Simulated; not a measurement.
A plane-wave DFT run (scalar-relativistic PAW potentials unless the input names others): input and command.

```yaml
crystal:
  lattice:
    - [9.0, 0.0, 0.0]
    - [0.0, 9.3, 0.0]
    - [0.0, 0.0, 4.7626367119]
  atoms:
    - { symbol: In, position: [0.5, 0.5, -0.017500802], spin: 0.5 }
    - { symbol: P, position: [0.5, 0.5, 0.482500802], spin: 0.5 }
basis:
  ecutwfc: 420
kpoints:
  mp_grid: { grid: [1, 1, 14] }
hamiltonian:
  xc: pbe
scf:
  occupations: { method: gaussian, width: 0.05 }
  mixing: { algorithm: anderson, beta: 0.001, ndim: 1 }
  max_iter: 60
output:
  forces: true
  eigenvalues: true
  stress: true
magnetization:
  spin_polarized: true
```

```bash
dft run input.yaml --threads 2 --pin off --max-ram 5120MiB --backend cpu --events-out ev --progress --plain --runs-dir out
```

Abridged log:
```
Warning: the atoms were moved onto the symmetric positions of the space group found under crystal.symmetry.tolerance 1.0e-5 (fractional; ...
Basis set: ecut = 420 eV, 7775 PW (Γ), exchange–correlation on 128×128×64 points (8 copies of the dense FFT grid, shifted against one another)
Bands: 14, of which v1, the nominal top of the filled ones, is band 9 counted from 1 (8 counted from 0)
Symmetry: 8 space group operations
k-points: 8 of 14
SCF iter   1: F=—  HF=-6351.924859 eV  |F-HF|=—  |Δ(HF+E_count)|=         —  Δρ=1.06e-2 (↑1.06e-2 ↓9.83e-3) dr2=3.22e0  dr2_m=1.46e-1  M=0.429 μB ∫|m|=0.429 μB  β_m=0.00  ethr=3.10e-3  ⟨swp⟩=7.4  Hψ=1524  notcnv=0
spin=Collinear: Resta preconditioning applied to the charge; magnetization (m = ρ↑ − ρ↓) channel mixes plain (no charge-response kernel on spin).
SCF iter   2: F=—  HF=-6351.921496 eV  |F-HF|=—  |Δ(HF+E_count)|=   3.36e-3  Δρ=1.06e-2 (↑1.06e-2 ↓9.81e-3) dr2=3.22e0  dr2_m=1.45e-1  M=0.429 μB ∫|m|=0.429 μB  β_m=0.00  ethr=3.10e-3  ⟨swp⟩=1.0  Hψ=352  notcnv=0
SCF iter   3: F=—  HF=-6351.917002 eV  |F-HF|=—  |Δ(HF+E_count)|=   4.49e-3  Δρ=1.06e-2 (↑1.06e-2 ↓9.79e-3) dr2=3.21e0  dr2_m=1.45e-1  M=0.429 μB ∫|m|=0.429 μB  β_m=0.00  ethr=3.10e-3  ⟨swp⟩=1.0  Hψ=212  notcnv=0
SCF iter   4: F=—  HF=-6351.912467 eV  |F-HF|=—  |Δ(HF+E_count)|=   4.53e-3  Δρ=1.05e-2 (↑1.05e-2 ↓9.77e-3) dr2=3.19e0  dr2_m=1.45e-1  M=0.429 μB ∫|m|=0.429 μB  β_m=0.00  ethr=3.10e-3  ⟨swp⟩=1.0  Hψ=212  notcnv=0
SCF iter   5: F=—  HF=-6351.907954 eV  |F-HF|=—  |Δ(HF+E_count)|=   4.51e-3  Δρ=1.05e-2 (↑1.05e-2 ↓9.76e-3) dr2=3.18e0  dr2_m=1.44e-1  M=0.429 μB ∫|m|=0.429 μB  β_m=0.00  ethr=3.10e-3  ⟨swp⟩=1.0  Hψ=212  notcnv=0
SCF iter   6: F=—  HF=-6351.903463 eV  |F-HF|=—  |Δ(HF+E_count)|=   4.49e-3  Δρ=1.05e-2 (↑1.05e-2 ↓9.74e-3) dr2=3.16e0  dr2_m=1.44e-1  M=0.429 μB ∫|m|=0.429 μB  β_m=0.00  ethr=3.10e-3  ⟨swp⟩=1.0  Hψ=212  notcnv=0
SCF iter   7: F=—  HF=-6351.898997 eV  |F-HF|=—  |Δ(HF+E_count)|=   4.47e-3  Δρ=1.05e-2 (↑1.05e-2 ↓9.72e-3) dr2=3.15e0  dr2_m=1.44e-1  M=0.429 μB ∫|m|=0.429 μB  β_m=0.00  ethr=3.10e-3  ⟨swp⟩=1.0  Hψ=212  notcnv=0
SCF iter   8: F=—  HF=-6351.894554 eV  |F-HF|=—  |Δ(HF+E_count)|=   4.44e-3  Δρ=1.05e-2 (↑1.05e-2 ↓9.71e-3) dr2=3.14e0  dr2_m=1.44e-1  M=0.429 μB ∫|m|=0.429 μB  β_m=0.00  ethr=3.10e-3  ⟨swp⟩=1.0  Hψ=212  notcnv=0
   ...
SCF iter  53: F=—  HF=-6351.718721 eV  |F-HF|=—  |Δ(HF+E_count)|=   3.34e-3  Δρ=9.56e-3 (↑9.56e-3 ↓8.66e-3) dr2=2.41e0  dr2_m=1.27e-1  M=0.429 μB ∫|m|=0.429 μB  β_m=0.00  ethr=3.10e-3  ⟨swp⟩=1.0  Hψ=212  notcnv=0
SCF iter  54: F=—  HF=-6351.715405 eV  |F-HF|=—  |Δ(HF+E_count)|=   3.32e-3  Δρ=9.54e-3 (↑9.54e-3 ↓8.63e-3) dr2=2.40e0  dr2_m=1.27e-1  M=0.429 μB ∫|m|=0.429 μB  β_m=0.00  ethr=3.10e-3  ⟨swp⟩=1.0  Hψ=212  notcnv=0
SCF iter  55: F=—  HF=-6351.712114 eV  |F-HF|=—  |Δ(HF+E_count)|=   3.29e-3  Δρ=9.52e-3 (↑9.52e-3 ↓8.60e-3) dr2=2.38e0  dr2_m=1.26e-1  M=0.429 μB ∫|m|=0.429 μB  β_m=0.00  ethr=3.10e-3  ⟨swp⟩=1.0  Hψ=212  notcnv=0
SCF iter  56: F=—  HF=-6351.708849 eV  |F-HF|=—  |Δ(HF+E_count)|=   3.27e-3  Δρ=9.50e-3 (↑9.50e-3 ↓8.57e-3) dr2=2.36e0  dr2_m=1.26e-1  M=0.429 μB ∫|m|=0.429 μB  β_m=0.00  ethr=3.10e-3  ⟨swp⟩=1.0  Hψ=212  notcnv=0
SCF iter  57: F=—  HF=-6351.705612 eV  |F-HF|=—  |Δ(HF+E_count)|=   3.24e-3  Δρ=9.47e-3 (↑9.47e-3 ↓8.54e-3) dr2=2.34e0  dr2_m=1.26e-1  M=0.429 μB ∫|m|=0.429 μB  β_m=0.00  ethr=3.10e-3  ⟨swp⟩=1.0  Hψ=212  notcnv=0
SCF iter  58: F=—  HF=-6351.702262 eV  |F-HF|=—  |Δ(HF+E_count)|=   3.35e-3  Δρ=9.45e-3 (↑9.45e-3 ↓8.50e-3) dr2=2.32e0  dr2_m=1.25e-1  M=0.429 μB ∫|m|=0.429 μB  β_m=0.00  ethr=3.10e-3  ⟨swp⟩=6.3  Hψ=1081  notcnv=0
SCF iter  59: F=—  HF=-6351.699074 eV  |F-HF|=—  |Δ(HF+E_count)|=   3.19e-3  Δρ=9.43e-3 (↑9.43e-3 ↓8.47e-3) dr2=2.31e0  dr2_m=1.25e-1  M=0.429 μB ∫|m|=0.429 μB  β_m=0.00  ethr=3.10e-3  ⟨swp⟩=2.9  Hψ=923  notcnv=0
SCF iter  60: F=—  HF=-6351.695914 eV  |F-HF|=—  |Δ(HF+E_count)|=   3.16e-3  Δρ=9.41e-3 (↑9.41e-3 ↓8.44e-3) dr2=2.29e0  dr2_m=1.24e-1  M=0.429 μB ∫|m|=0.429 μB  β_m=0.00  ethr=3.10e-3  ⟨swp⟩=2.9  Hψ=940  notcnv=0
```

**Question.** What is wrong with this input?

**Answer.** The fault is mixing far too weak (scf.mixing: not typed → {"algorithm": "anderson", "beta": 0.001, "ndim": 1}, the first being the value of the sound run). Setting it back cures it. The log, from which this was withheld above, says: «Error: did not converge after 60 iterations: dr2 = 2.29e0 (threshold 1.00e-7), under the density mixer `anderson`; raise `scf.max_iter`, which need not help a stalled SCF, or adjust the mixing (`scf.mixing`) or, under a smearing, its width (`scf.occupations.width`, in either direction: another width is another result); this SCF holds its density and magnetisation to the symmetry operations that it keeps …» The run stopped without converging. A reference run on usual settings, whose relaxation ended at this geometry, converged, and the end of its own relaxation has pressure 0.01 GPa (averaged over a cell that holds vacuum), largest force 0.000 eV/Å, no gap on the mesh.

It took 7.6 s on 2 threads of Arm Neoverse V2, with other jobs on the host, peak memory 0.49 GiB.